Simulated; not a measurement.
# ScPt (Pm-3m): a series of runs

Aim: see how the results for ScPt move with the level of theory and the settings. Levels: PBE+D3(BJ)-ATM, PBE+D4. Tasks: relaxation of cell and atoms.

Everything below comes from runs of the program. Logs are shortened: lines on timing, memory, paths and dates and some standing lists are left out, and cuts for length are marked.

## 1. The structure

The structure is cubic, space group Pm-3m (No. 221). Conventional cell: a = 3.270 Å, b = 3.270 Å, c = 3.270 Å, α = 90.00°, β = 90.00°, γ = 90.00°. Pt (site symmetry m-3m) is surrounded by 8 Sc at 2.83 Å. Sc (site symmetry m-3m) is surrounded by 8 Pt at 2.83 Å.

## 2. Relaxation of cell and atoms, PBE+D3(BJ)-ATM

Contents of input.yaml:

```yaml
crystal:
  lattice:
    - [3.27, 0.0, 0.0]
    - [0.0, 3.27, 0.0]
    - [0.0, 0.0, 3.27]
  atoms:
    - { symbol: Pt, position: [0.0, 0.0, 0.0] }
    - { symbol: Sc, position: [0.5, 0.5, 0.5] }
hamiltonian:
  xc: pbe
  pseudopotentials: { kind: paw }
  dispersion: d3bjatm
kpoints:
  mp_grid: { grid: [8, 8, 8] }
scf:
  occupations: { method: fermi_dirac, width: 0.05 }
output:
  forces: true
  stress: true
  eigenvalues: true
relax:
  f_tol: 0.01
  max_steps: 40
  cell: { stress_tol: 0.05 }
```

Potentials or basis: built-in PAW.

Started as:

```sh
$ dft run input.yaml --threads 2 --pin off --max-ram 5632MiB --backend cpu --events-out ev --progress --plain --runs-dir out
```

Standard output:

```text
Warning: RAYON_NUM_THREADS=2 ignored (pool sized by the plan → 2); use --threads N
Engine: dft, aarch64-unknown-linux-gnu
Pseudopotentials: kind: paw
Pseudopotential: Pt, paw, valence charge 18, recommended cutoff 420 eV (normal), Pt.paw
Pseudopotential: Sc, paw, valence charge 11, recommended cutoff 420 eV (normal), Sc.paw
Functional definition: PBE
  parameter kappa = 0.804
  parameter beta = 0.06672455060314922
  exchange = pbe_x(kappa = kappa, mu = beta*pi^2/3)
  correlation = pbe_c(beta = beta)
Crystal: 2 atoms, lattice volume = 34.966 Å³
Basis set: ecut = 420 eV, 691 PW (Γ), exchange–correlation on 48×48×48 points (8 copies of the dense FFT grid, shifted against one another)
Bands: 19, of which v1, the nominal top of the filled ones, is band 15 counted from 1 (14 counted from 0)
Symmetry: 48 space group operations
Space group: Pm-3m (ITA 221), of the structure as read, at distance tolerance 3.3e-5 Å
k-points: 35 of 512
Non-local potential: Pt, projectors of the file, l = 0: 3, l = 1: 2, l = 2: 2, l = 3: 1
Non-local potential: Sc, projectors of the file, l = 0: 3, l = 1: 2, l = 2: 3, l = 3: 1
PAW form: soft (Blöchl's): semilocal exchange-correlation on the pseudo side does not see the compensation charge
PAW one-centre angular grid: Pt, 590 points (default); XC on 64 Gauss nodes
PAW one-centre angular grid: Sc, 590 points (default); XC on 64 Gauss nodes
Initial density: superposition of atomic densities (neutral atoms: chi_scale 0, normalization atom), corrected by the library's trained network
Initial wavefunctions: pseudopotential atomic-orbital guess
Functional: x = pbe(κ = 0.804, μ = 0.2195149727645171), c = pbe(β = 0.06672455060314922)
SCF iter   1: F=—  HF=-14662.323163 eV  |F-HF|=—  |Δ(HF+E_count)|=         —  Δρ=4.87e-3  dr2=1.21e-2  ethr=1.77e-3  ⟨swp⟩=4.4  Hψ=2619  notcnv=0
preconditioner: auto → none  [metal: Δε(μ)=0.033 eV  Ē_g=5.584 eV  σ=0.050 eV  W_gap=0.16  n_scr=6 (ndim 8)  ℏωp=22.6 eV  f_vac=0.000  D(μ)=1.70/eV (n_scr^D=18)  sad-step TF]
SCF iter   2: F=—  HF=-14662.322429 eV  |F-HF|=—  |Δ(HF+E_count)|=   7.33e-4  Δρ=2.92e-3  dr2=4.60e-3  ethr=4.17e-5  ⟨swp⟩=1.3  Hψ=960  notcnv=0
SCF iter   3: F=—  HF=-14662.321746 eV  |F-HF|=—  |Δ(HF+E_count)|=   6.83e-4  Δρ=3.64e-4  dr2=7.27e-5  ethr=1.59e-5  ⟨swp⟩=2.0  Hψ=783  notcnv=0
SCF iter   4: F=—  HF=-14662.321727 eV  |F-HF|=—  |Δ(HF+E_count)|=   1.93e-5  Δρ=7.31e-5  dr2=1.40e-6  ethr=2.51e-7  ⟨swp⟩=2.0  Hψ=867  notcnv=0
iter 5 did not close the SCF: its close was put off for the readings that it lacked (scf_convergence_deferred on its scf_iter line)
SCF iter   5: F=-14662.321727 eV  HF=-14662.321727 eV  |F-HF|=5.04e-9  |Δ(HF+E_count)|=   4.69e-8  Δρ=5.71e-6  dr2=8.46e-9  ethr=4.82e-9  ⟨swp⟩=2.6  Hψ=1106  notcnv=0
SCF iter   6: F=-14662.321727 eV  HF=-14662.321727 eV  |F-HF|=1.22e-10  |Δ(HF+E_count)|=  3.37e-10  Δρ=9.17e-7  dr2=2.21e-10  ethr=2.92e-11  ⟨swp⟩=1.5  Hψ=2086  notcnv=0
SCF 1 converged in 6 iterations: F = -14662.321727 eV  dr2 = 2.21e-10
relax step   1: F+E_penalty+E_count = -14662.32172682 eV  Δ(F+E_penalty+E_count) = +0.000e0 eV  max|allowed force component| = 1.086e-28 eV/Å  Δτ_max = 0.0000 Å  P = -0.230 GPa  Ω = 34.966 Å³  (6 SCF iters, dr2 threshold 1.00e-7 eV, accepted)
Crystal: 2 atoms, lattice volume = 34.813 Å³
Initial density: handed on by an earlier stage of this run
Initial wavefunctions: those handed on with the density
iter 1 solved again at ethr=2.89e-6 eV; its pass at ethr=3.10e-3 eV (dr2=8.39e-4 eV) is discarded
SCF iter   1: F=—  HF=-14662.321844 eV  |F-HF|=—  |Δ(HF+E_count)|=         —  Δρ=1.14e-3  dr2=8.73e-4  ethr=2.89e-6  ⟨swp⟩=1.0  Hψ=2849  notcnv=0
preconditioner: auto → none  [metal: Δε(μ)=0.043 eV  Ē_g=5.623 eV  σ=0.050 eV  W_gap=0.21  n_scr=6 (ndim 8)  ℏωp=22.7 eV  f_vac=0.000  D(μ)=1.67/eV (n_scr^D=18)]
SCF iter   2: F=—  HF=-14662.321730 eV  |F-HF|=—  |Δ(HF+E_count)|=   1.14e-4  Δρ=4.10e-4  dr2=1.11e-4  ethr=2.89e-6  ⟨swp⟩=1.1  Hψ=668  notcnv=0
SCF iter   3: F=—  HF=-14662.321687 eV  |F-HF|=—  |Δ(HF+E_count)|=   4.37e-5  Δρ=7.60e-5  dr2=3.42e-6  ethr=3.83e-7  ⟨swp⟩=1.6  Hψ=744  notcnv=0
iter 4 did not close the SCF: its close was put off for the readings that it lacked (scf_convergence_deferred on its scf_iter line)
SCF iter   4: F=-14662.321686 eV  HF=-14662.321686 eV  |F-HF|=6.39e-9  |Δ(HF+E_count)|=   3.93e-7  Δρ=1.53e-5  dr2=4.67e-8  ethr=1.18e-8  ⟨swp⟩=2.0  Hψ=836  notcnv=0
iter 5 did not close the SCF: its close was put off for the readings that it lacked (scf_convergence_deferred on its scf_iter line)
SCF iter   5: F=-14662.321686 eV  HF=-14662.321686 eV  |F-HF|=4.29e-10  |Δ(HF+E_count)|=   1.41e-8  Δρ=1.91e-6  dr2=9.05e-10  ethr=1.61e-10  ⟨swp⟩=2.3  Hψ=1000  notcnv=0
SCF iter   6: F=-14662.321686 eV  HF=-14662.321686 eV  |F-HF|=1.46e-11  |Δ(HF+E_count)|=  1.46e-11  Δρ=2.98e-7  dr2=2.29e-11  ethr=3.12e-12  ⟨swp⟩=1.0  Hψ=1985  notcnv=0
SCF 2 converged in 6 iterations: F = -14662.321686 eV  dr2 = 2.29e-11
relax step   2: F+E_penalty+E_count = -14662.32168617 eV  Δ(F+E_penalty+E_count) = +4.065e-5 eV  max|allowed force component| = 2.794e-30 eV/Å  Δτ_max = 0.0000 Å  P = +0.417 GPa  Ω = 34.813 Å³  energy of the carried Pulay correction = +4.734e-5 eV  (6 SCF iters, dr2 threshold 1.33e-7 eV, rejected (line search))
Crystal: 2 atoms, lattice volume = 34.911 Å³
iter 1 solved again at ethr=1.16e-6 eV; its pass at ethr=3.10e-3 eV (dr2=3.37e-4 eV) is discarded
SCF iter   1: F=—  HF=-14662.321858 eV  |F-HF|=—  |Δ(HF+E_count)|=         —  Δρ=7.29e-4  dr2=3.58e-4  ethr=1.16e-6  ⟨swp⟩=1.0  Hψ=2770  notcnv=0
preconditioner: auto → none  [metal: Δε(μ)=0.070 eV  Ē_g=5.629 eV  σ=0.050 eV  W_gap=0.33  n_scr=6 (ndim 8)  ℏωp=22.7 eV  f_vac=0.000  D(μ)=1.63/eV (n_scr^D=18)]
SCF iter   2: F=—  HF=-14662.321810 eV  |F-HF|=—  |Δ(HF+E_count)|=   4.75e-5  Δρ=2.58e-4  dr2=4.44e-5  ethr=1.16e-6  ⟨swp⟩=1.1  Hψ=668  notcnv=0
SCF iter   3: F=—  HF=-14662.321783 eV  |F-HF|=—  |Δ(HF+E_count)|=   2.77e-5  Δρ=4.58e-5  dr2=1.20e-6  ethr=1.53e-7  ⟨swp⟩=1.6  Hψ=744  notcnv=0
SCF iter   4: F=—  HF=-14662.321783 eV  |F-HF|=—  |Δ(HF+E_count)|=   5.83e-7  Δρ=9.70e-6  dr2=1.89e-8  ethr=4.14e-9  ⟨swp⟩=2.1  Hψ=839  notcnv=0
SCF iter   5: F=—  HF=-14662.321783 eV  |F-HF|=—  |Δ(HF+E_count)|=   5.82e-9  Δρ=1.26e-6  dr2=3.96e-10  ethr=6.50e-11  ⟨swp⟩=2.2  Hψ=967  notcnv=0
SCF iter   6: F=-14662.321783 eV  HF=-14662.321783 eV  |F-HF|=2.18e-11  |Δ(HF+E_count)|=  2.18e-11  Δρ=1.99e-7  dr2=1.22e-11  ethr=1.00e-12  ⟨swp⟩=5.3  Hψ=2848  notcnv=0
SCF 3 converged in 6 iterations: F = -14662.321783 eV  dr2 = 1.22e-11
relax step   3: F+E_penalty+E_count = -14662.32178322 eV  Δ(F+E_penalty+E_count) = -5.641e-5 eV  max|allowed force component| = 1.801e-29 eV/Å  Δτ_max = 0.0000 Å  P = -0.001 GPa  Ω = 34.911 Å³  energy of the carried Pulay correction = +1.688e-5 eV  (6 SCF iters, accepted)
Initial wavefunctions: pseudopotential atomic-orbital guess (no wavefunctions were taken with the density)
iter 1 solved again at ethr=5.22e-9 eV; its pass at ethr=3.10e-3 eV (dr2=1.51e-6 eV) is discarded
SCF iter   1: F=—  HF=-14662.321772 eV  |F-HF|=—  |Δ(HF+E_count)|=         —  Δρ=6.68e-6  dr2=2.77e-9  ethr=5.22e-9  ⟨swp⟩=3.4  Hψ=4683  notcnv=0
preconditioner: auto → none  [metal: Δε(μ)=0.064 eV  Ē_g=5.620 eV  σ=0.050 eV  W_gap=0.31  n_scr=6 (ndim 8)  ℏωp=22.7 eV  f_vac=0.000  D(μ)=1.64/eV (n_scr^D=18)]
SCF iter   2: F=—  HF=-14662.321752 eV  |F-HF|=—  |Δ(HF+E_count)|=   1.99e-5  Δρ=3.20e-6  dr2=8.02e-10  ethr=9.55e-12  ⟨swp⟩=2.0  Hψ=1191  notcnv=0
SCF iter   3: F=—  HF=-14662.321752 eV  |F-HF|=—  |Δ(HF+E_count)|=  2.31e-10  Δρ=1.19e-6  dr2=6.90e-11  ethr=2.76e-12  ⟨swp⟩=2.3  Hψ=982  notcnv=0
iter 4 did not close the SCF: its close was put off for the readings that it lacked (scf_convergence_deferred on its scf_iter line)
SCF iter   4: F=-14662.321752 eV  HF=-14662.321752 eV  |F-HF|=1.82e-12  |Δ(HF+E_count)|=  7.28e-11  Δρ=1.06e-7  dr2=2.06e-12  ethr=1.00e-12  ⟨swp⟩=1.0  Hψ=665  notcnv=0
iter 5 did not close the SCF: its close was put off for the readings that it lacked (scf_convergence_deferred on its scf_iter line)
SCF iter   5: F=-14662.321752 eV  HF=-14662.321752 eV  |F-HF|=3.64e-12  |Δ(HF+E_count)|=  1.82e-12  Δρ=3.48e-8  dr2=4.89e-13  ethr=1.00e-12  ⟨swp⟩=1.0  Hψ=665  notcnv=0
iter 6 did not close the SCF: its close was put off for the readings that it lacked (scf_convergence_deferred on its scf_iter line)
SCF iter   6: F=-14662.321752 eV  HF=-14662.321752 eV  |F-HF|=3.64e-12  |Δ(HF+E_count)|=  1.82e-12  Δρ=4.69e-9  dr2=1.22e-14  ethr=1.00e-12  ⟨swp⟩=1.0  Hψ=665  notcnv=0
iter 7 did not close the SCF: its close was put off for the readings that it lacked (scf_convergence_deferred on its scf_iter line)
SCF iter   7: F=-14662.321752 eV  HF=-14662.321752 eV  |F-HF|=3.64e-12  |Δ(HF+E_count)|=  5.46e-12  Δρ=1.14e-9  dr2=5.21e-16  ethr=1.00e-12  ⟨swp⟩=1.0  Hψ=665  notcnv=0
SCF iter   8: F=-14662.321752 eV  HF=-14662.321752 eV  |F-HF|=9.09e-12  |Δ(HF+E_count)|=  1.82e-12  Δρ=3.84e-10  dr2=5.37e-17  ethr=1.00e-12  ⟨swp⟩=1.3  Hψ=1501  notcnv=0
SCF 4 converged in 8 iterations: F = -14662.321752 eV  dr2 = 5.37e-17
relax step   4: F+E_penalty+E_count = -14662.32175248 eV  Δ(F+E_penalty+E_count) = +3.075e-5 eV  max|allowed force component| = 2.761e-29 eV/Å  Δτ_max = 0.0000 Å  P = -0.000 GPa  Ω = 34.911 Å³  stress off target by 1.41e-4 GPa  SCF on the basis re-selected at this cell (its energy is not comparable with the rows above)  (8 SCF iters)
basis re-selected at this cell: Δ(F+E_penalty+E_count) = +3.075e-5 eV, ΔP = +0.001 GPa vs the last step (what re-selecting the basis moved, of the pressure what is left beyond the Pulay correction that the steps carried, after the strain that the cell walked since its last selection, with what the two solves' SCF thresholds leave and, on support functions, any second-order correction that the steps lacked; it is no measure of the basis error at this ecutwfc). This SCF's stress stands 1.41e-4 GPa from its target on what of the cell is left free (relax.cell.stress_tol is 5.00e-2 GPa) and its largest allowed force component is 2.76e-29 eV/Å (relax.f_tol is 1.00e-2 eV/Å): within both
SCF converged after 8 iterations
Free energy (F): -14662.321752 eV
Harris-Foulkes:  -14662.321752 eV  (|F-HF|=9.09e-12)
Internal energy: -14662.308205 eV  (E = F + TS)
E sigma→0 (E₀):  -14662.314979 eV
Entropy (-TS):   -0.013548 eV (-6.774 meV/atom)
Fermi energy:    17.361109 eV
--- Per-component energies (eV) ---
  E_band       = -331.544047
  E_kinetic    = 902.252246
  E_local      = -2495.940046  (includes V_loc(G=0)·N_el)
  E_nonlocal   = 280.203074
  E_hartree    = 911.171904
  E_xc         = -368.564799
  E_vxc        = -435.197009  (∫ρ·V_xc dr)
  E_paw        = -10409.364418  (= ΣΔE_a)
  E_vpaw       = -405.206312  (= ΣTr[D̂ρ^β])
  E_aug_tail   = 0.000194  (compensation charges beyond the density's cutoff)
  E_ewald      = -3480.989978
  E_disp       = -1.076381  (pairwise vdW)
  E_smearing   = -0.013548  (= −TS)
  E_closure    = 0.000000  (closes the sum)
  Σ components = -14662.321752   (vs F -14662.321752, Δ=0.00e0)
--- Forces (eV/Å), atoms counted from 1 ---
  atom   1  Pt    -0.00000000     0.00000000    -0.00000000
  atom   2  Sc     0.00000000     0.00000000     0.00000000
  max |Σ_I F_I| component: 4.58e-29 eV/Å
--- Stress (GPa, compression-positive) ---
       -0.000141       0.000000      -0.000000
       -0.000000      -0.000141       0.000000
       -0.000000       0.000000      -0.000141
  P = ⅓ Tr σ = -0.0001 GPa (-0.001 kbar)
--- Band table (eV; the first three rows and the last of 35) ---
  k-point 0: bands = ["-81.4189", "-35.6266", "-35.6266", "-35.6266", "-32.5853", "-11.1099", "-11.1099", "-11.1099", "9.1320", "11.9917", "11.9917", "14.3824", "14.3824", "14.3824", "18.7118", "18.7118", "20.7061", "20.7061", "20.7061"]
  k-point 1: bands = ["-81.4187", "-35.6331", "-35.6261", "-35.6261", "-32.5808", "-11.1460", "-11.1083", "-11.1083", "9.4157", "12.0926", "12.1710", "14.3201", "14.3201", "14.4356", "18.4996", "18.7519", "20.1708", "20.1708", "20.5999"]
  k-point 2: bands = ["-81.4184", "-35.6487", "-35.6250", "-35.6250", "-32.5699", "-11.2323", "-11.1044", "-11.1044", "10.1920", "12.3615", "12.6561", "14.1759", "14.1759", "14.5707", "17.9696", "18.5403", "19.2954", "19.2954", "20.3390"]
  k-point 34: bands = ["-81.4164", "-35.6571", "-35.6571", "-35.6571", "-32.5242", "-11.2932", "-11.2932", "-11.2932", "12.8883", "12.8883", "12.8883", "15.6838", "15.6838", "15.8438", "15.8438", "15.8438", "20.3364", "20.9464", "20.9464"]
--- Relaxed structure (3 steps of the walk, 2 accepted, 1 SCFs on fresh bases) ---
  F+E_penalty+E_count = -14662.32175248 eV   max|allowed force component| = 2.761e-29 eV/Å   (the final SCF, on the basis selected at the relaxed cell)
  cell:  # Å, volume = 34.9111 Å³
    - [3.2682946322855284, 0.0, -3.209883240645393e-35]
    - [0.0, 3.2682946322855284, 0.0]
    - [-3.209883240645393e-35, 0.0, 3.2682946322855284]
  atoms:
    - { symbol: Pt, position: [-3.5710970038858736e-47, 2.6783227529144055e-47, 2.6783227529144055e-47] }
    - { symbol: Sc, position: [0.49999999999999994, 0.49999999999999994, 0.49999999999999994] }
```

Run time: 3.5 s. Hardware: 2 threads of Arm Neoverse V2, shared host; peak memory 0.32 GiB.

What came out:

```yaml
Free_energy: -14662.3218 eV
Relaxed_volume: 17.46 Å³/atom
Relaxed_cell: a = 3.268 Å, b = 3.268 Å, c = 3.268 Å, α = 90.00°, β = 90.00°, γ = 90.00°
Space_group_after_relaxing_to_0.05_Å: Pm-3m (No. 221)
Energy_gained_by_relaxing: 0.0 meV/atom
Ionic_steps: 3
Pressure_after_relaxing: 0.0 GPa
Band_gap_on_the_k_mesh: none (metal or under the smearing width)
```

Final structure:
```cif
data_structure
_symmetry_space_group_name_H-M 'P 1'
_symmetry_Int_Tables_number 1
_cell_length_a 3.2683
_cell_length_b 3.2683
_cell_length_c 3.2683
_cell_angle_alpha 90.000
_cell_angle_beta 90.000
_cell_angle_gamma 90.000
_cell_volume 34.91
loop_
_atom_site_label
_atom_site_type_symbol
_atom_site_fract_x
_atom_site_fract_y
_atom_site_fract_z
_atom_site_occupancy
Pt1 Pt 0.00000 0.00000 0.00000 1
Sc1 Sc 0.50000 0.50000 0.50000 1
```

Caveat: the plane-wave basis is chosen anew once the cell has moved, so the energies of steps on either side of that aren't comparable; pairwise dispersion overbinds metals, which lowers pressure and volume. Spin-orbit coupling is left out, which matters for the levels of Pt.

## 3. Relaxation of cell and atoms, PBE+D4

Changes to input.yaml since step 2:

```diff
@@ -11,3 +11,3 @@
   pseudopotentials: { kind: paw }
-  dispersion: d3bjatm
+  dispersion: d4
 kpoints:
```

Potentials or basis: built-in PAW.

Started as:

```sh
$ dft run input.yaml --threads 2 --pin off --max-ram 5632MiB --backend cpu --events-out ev --progress --plain --runs-dir out
```

Wall time 3.5 s (2 threads of Arm Neoverse V2, shared host); peak memory 0.32 GiB.

It converged, with:

| Item | Value |
| --- | --- |
| Free energy | -14662.2972 eV |
| Relaxed volume | 17.44 Å³/atom |
| Relaxed cell | a = 3.267 Å, b = 3.267 Å, c = 3.267 Å, α = 90.00°, β = 90.00°, γ = 90.00° |
| Space group after relaxing (to 0.05 Å) | Pm-3m (No. 221) |
| Energy gained by relaxing | 0.0 meV/atom |
| Ionic steps | 3 |
| Pressure after relaxing | 0.0 GPa |
| Band gap on the k mesh | none (metal or under the smearing width) |

Final structure:
```
Pt Sc
1.0
     3.26748    0.00000    0.00000
     0.00000    3.26748    0.00000
     0.00000    0.00000    3.26748
Pt Sc
1 1
Direct
  0.00000 0.00000 0.00000
  0.50000 0.50000 0.50000
```

Levels at points of the mesh, in eV from the Fermi level:
```csv
k point,band 12,band 13,band 14,band 15,band 16,band 17
"(0.00, 0.00, 0.00)",-2.98,-2.98,-2.98,1.35,1.35,3.35
"(0.00, 0.00, -0.50)",-3.38,-3.38,-2.58,-1.03,-0.22,1.08
"(0.00, -0.50, -0.50)",-4.03,-1.74,-0.93,0.17,0.17,1.86
"(-0.50, -0.50, -0.50)",-1.68,-1.68,-1.52,-1.52,-1.52,2.98
```

Caveat: the plane-wave basis is chosen anew once the cell has moved, so the energies of steps on either side of that aren't comparable; pairwise dispersion overbinds metals, which lowers pressure and volume. Spin-orbit coupling is left out, which matters for the levels of Pt.
